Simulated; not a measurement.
YSe:

```
Y Se
1.0
     0.00000    2.85150    2.85150
     2.85150    0.00000    2.85150
     2.85150    2.85150    0.00000
Y Se
1 1
Direct
  0.50000 0.50000 0.50000
  0.00000 0.00000 0.00000
```

| Quantity | Value |
| --- | --- |
| Program | unnamed code |
| Task | relaxation of cell and atoms |
| Functional | PBEsol |
| Dispersion | D3(BJ) |
| Potentials or basis | built-in PAW |
| Cutoff | 420 eV (not typed: the program's choice for these potentials) |
| k mesh | 8 × 8 × 8 |
| Occupations | fermi-dirac, width 0.05 eV |
| Spin | no spin polarisation |

At the start: volume 23.19 Å³/atom.

Question: Where does the relaxation end?

Answer: It ends after 4 steps and the volume is 22.24 Å³/atom (-4.1 %); space group Fm-3m (No. 225, to 0.05 Å).

Step by step:
```csv
step,energy change (eV),largest force (eV/Å),volume (Å³)
1,0.0000,0.0000,46.37
2,-0.0215,0.0000,44.66
3,-0.0217,0.0000,44.48
4,-0.0216,0.0000,44.48
```

Final structure:
```yaml
crystal:
  lattice:
    - [0.00000, 2.81230, 2.81230]
    - [2.81230, 0.00000, 2.81230]
    - [2.81230, 2.81230, 0.00000]
  atoms:
    - { symbol: Y, position: [0.50000, 0.50000, 0.50000] }
    - { symbol: Se, position: [0.00000, 0.00000, 0.00000] }
```

Caveat: the plane-wave basis is chosen anew once the cell has moved, so the energies of steps on either side of that aren't comparable; pairwise dispersion overbinds metals, which lowers pressure and volume; the PAW data sets come from PBE, with cores solved anew for the run's functional, which leaves a small shift of forces and pressure.

Cost: the PBEsol+D3(BJ) cell relaxation behind this (2 atoms in its input) took 2.2 s of wall time on 2 threads of Intel Xeon 6975P-C (Granite Rapids), with a peak memory of 0.41 GiB. Command: `dft run input.yaml --threads 2 --pin off --max-ram 5632MiB --backend cpu --events-out ev --progress --plain --runs-dir out`. The host was shared with other jobs. The program was a development build.
